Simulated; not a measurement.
**MnPt3: the effect of functional**

MnPt3:

```xyz
4
Lattice="3.9513 0.0000 0.0000 0.0000 3.9513 0.0000 0.0000 0.0000 3.9513" Properties=species:S:1:pos:R:3 pbc="T T T"
Pt    1.9757    1.9757    0.0000
Pt    1.9757    0.0000    1.9757
Pt    0.0000    1.9757    1.9757
Mn    0.0000    0.0000    0.0000
```

The cell isn't the ideal one: volume scaled by 1.04.

Alike in all runs:

- Program: an electronic-structure code
- Task: single point
- Potentials or basis: built-in PAW
- k mesh: 7 × 7 × 7
- Occupations: fermi-dirac, width 0.05 eV
- Spin: collinear spin, ferromagnetic start
- Starting moments: [0.0, 0.0, 0.0, 4.0] μB

```csv
functional,cutoff,pressure (GPa),moment (μB)
LDA,420 eV (not typed: the program's choice for these potentials),-18.3,4.17
PBEsol,420 eV (not typed: the program's choice for these potentials),-12.9,4.22
r2SCAN,500 eV (not typed: the program's choice for these potentials),?,?
```

**Question.** What does the run with functional r2SCAN give?

**Answer.** Pressure -7.1 GPa; moment 4.45 μB.

Caveats: the PAW data sets come from PBE, with cores solved anew for the run's functional, which leaves a small shift of forces and pressure; the magnetic or orbital state may not be the lowest (some runs).

Runs at the PBE level aren't shown here.

Wall times with 4 atoms in the input: LDA single point, 6.8 s; PBEsol single point, 7.6 s; r2SCAN single point, 20 s. They ran on one thread of Intel Xeon at 2.3 GHz. Launch command: `dft run input.yaml --threads 1 --pin off --max-ram 3584MiB --backend cpu --events-out ev --progress --plain --runs-dir out`. This isn't a like-for-like benchmark. The hosts were shared, and the program was a development build.
